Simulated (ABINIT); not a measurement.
TiS:

```
Ti S
1.0
     3.26717    0.00000    0.00000
    -1.63359    2.82945    0.00000
     0.00000    0.00000    3.21706
Ti S
1 1
Direct
  0.66667 0.33333 0.00000
  0.00000 0.00000 0.50000
```

The cell comes from a database or a generator and needn't be the stable form of this composition.

Base run:

- Program: ABINIT 10.8.3 (patched build)
- Functional: PBEsol
- Potentials or basis: JTH PAW PBE v2.0
- Cutoff: 653 eV
- k mesh: 9 × 9 × 8
- Occupations: fermi-dirac, width 0.05 eV
- Spin: no spin polarisation

Its results: band gap on the k mesh none (metal or under the smearing width); pressure -5.2 GPa.

After a change of settings the same cell gave: band gap on the k mesh none (metal or under the smearing width); pressure -8.6 GPa. Which change was it?
A. functional from PBEsol to LDA
B. functional from PBEsol to RPBE
C. functional from PBEsol to PW91
D. functional from PBEsol to AM05

A.

LDA binds more tightly than PBEsol, so the same cell stands under less pressure.

Caveats: the PAW data sets were made with another functional, which shifts forces and pressure a little.

Runs at the PBE level aren't shown here.

Run times: 8 timed runs behind this (inputs of 2 atoms) took 29 to 39 s of wall time each (median 36 s), on one thread of Arm Neoverse V1. For example: LDA single point, 29 s; RPBE single point, 34 s; AM05 single point, 36 s; PBEsol single point, 36 s; PW91 single point, 39 s. This isn't a like-for-like benchmark. The hosts were shared with other jobs.
